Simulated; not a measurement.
**Structure search: one BiTe₃ candidate**

Computed with an electronic-structure code, DFT PBE, scalar-relativistic, plane waves, PAW. Cutoff 420 eV, Gaussian smearing, Γ-centred meshes. Cell and atoms relax first on a coarse mesh and then on a finer one. In between, the cell is made exact in the group found at 0.06 Å. In metals the finer mesh still leaves noise of several meV/atom or more. The steps can't lower the symmetry of their start. No spin polarisation.

The guess for BiTe₃ was made by a generator: random cell by space group and Wyckoff sites (P6/mmm, No. 191). The dimensions are guesses.

```cif
data_structure
_symmetry_space_group_name_H-M 'P6/mmm'
_symmetry_Int_Tables_number 191
_cell_length_a 4.4203
_cell_length_b 4.4203
_cell_length_c 9.5787
_cell_angle_alpha 90.000
_cell_angle_beta 90.000
_cell_angle_gamma 120.000
_cell_volume 162.09
loop_
_atom_site_label
_atom_site_type_symbol
_atom_site_symmetry_multiplicity
_atom_site_Wyckoff_symbol
_atom_site_fract_x
_atom_site_fract_y
_atom_site_fract_z
_atom_site_occupancy
Bi1 Bi 1 a 0.00000 0.00000 0.00000 1
Te1 Te 1 b 0.00000 0.00000 0.50000 1
Te2 Te 2 d 0.33333 0.66667 0.50000 1
```

Energies over the elements count from the elements' standard structures at the same level, with no fitted energy shifts.

Task: Where does the relaxation end?

Result: The symmetry stays P6/mmm (No. 191). The volume per atom grows by 1.1 %, from 40.5 to 41.0 Å³. The shortest distance goes from 2.55 Å (Te–Te) to 2.98 Å (Bi–Te). The ratio c/a of the conventional cell changes by a factor of 0.49. The energy falls by about 2.7 eV/atom (the start's value is from the coarse mesh). Conventional cell: a = 5.639 Å, c = 5.953 Å. Around Bi lie 2 Te at 2.98 Å; around Te on a site of symmetry 6/mmm lie 2 Bi at 2.98 Å and 6 Te at 3.26 Å; Te on a site of symmetry -6m2 is surrounded by 6 Te at 3.26 Å.

```
CELL_PARAMETERS angstrom
5.63900 0.00000 0.00000
-2.81950 4.88352 0.00000
0.00000 0.00000 5.95266
ATOMIC_POSITIONS crystal
Bi 0.00000 0.00000 0.00000
Te 0.00000 0.00000 0.50000
Te 0.33333 0.66667 0.50000
Te 0.66667 0.33333 0.50000
```

Task: How does it come out in energy, and is it a metal?

Result:

| Property | Result |
| --- | --- |
| Energy over the elements | +0.62 eV/atom |
| Gap on the 12×12×8 mesh of the 4-atom cell | 0 eV (a metal) |

It can't be a ground state, since the elements alone are lower.

The last run used Gaussian smearing of 0.10 eV. Spin–orbit coupling, which can matter for Bi and Te, is left out. An odd number of electrons in the primitive cell allows no gap without spin; a larger cell or a magnetic state could open one. The cell is a metal run without spin; a magnetic state may lie lower. The reference form of Te is held partly by dispersion forces, which this level lacks. A structure relaxed within its symmetry needn't be a true minimum. In all, the 4 runs took 3 min on 1 thread of Intel(R) Xeon(R) Platinum 8488C (Sapphire Rapids) (shared host). Another cell of BiTe3 relaxed alike, in R3m (a Materials Project cell), lies 0.57 eV/atom lower, so this cell isn't the stable form at this level.
